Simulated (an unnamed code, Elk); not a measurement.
Spin–orbit splittings in Rb

```
Rb
1.0
    -2.37899    2.37899    8.48867
     2.37899   -2.37899    8.48867
     2.37899    2.37899   -8.48867
Rb
2
Cartesian
  2.3790 0.0000 4.2443
  0.0000 0.0000 8.4887
```

Atom numbers follow the list: Rb1, Rb2.

The cell is the one relaxed in the Materials Project (mp-639736), not relaxed further here; entries there can be hypothetical.

Levels of theory: DFT, PBE, all-electron APW+lo, Dirac cores, scalar-relativistic bands (Elk 11.2.3 with local patches); DFT, PBE, all-electron APW+lo, Dirac cores, scalar-relativistic bands with second-variational spin-orbit coupling (Elk 11.2.3 with local patches).

The runs use a Γ-centred 9×9×9 k mesh, Fermi–Dirac smearing of 0.0272 eV, R·Kmax = 8 on the mean sphere radius, lmax = 10, no spin polarisation; local orbitals for empty d or f shells were added to the species files; the unnamed code's LAPW agrees with Elk's plain run of this crystal in finding no gap (where the two part, Elk's levels and gaps are left out).

Levels between -6 and 4 eV, each run counted from its own valence-band top where it has a gap, else its Fermi level. Scalar levels are listed once for both spins; with the coupling every spinor state is counted. Levels near the edges of the range can cross them.

At P (0.250, 0.250, 0.250) the scalar-relativistic levels are 1.04 (×2), 1.63 (×2), 2.40 (×2), 2.46 (×2), 3.55 (×2). What are they with spin–orbit coupling?

1.04 (×2), 1.04 (×2), 1.62 (×2), 1.64 (×2), 2.38 (×2), 2.41 (×2), 2.46 (×2), 2.48 (×2), 3.54 (×2), 3.57 (×2).

Wall times with 2 atoms in the input: unnamed code, 20 s on one thread (processor not recorded). Some hosts were shared with other jobs. The unnamed code was a development build.
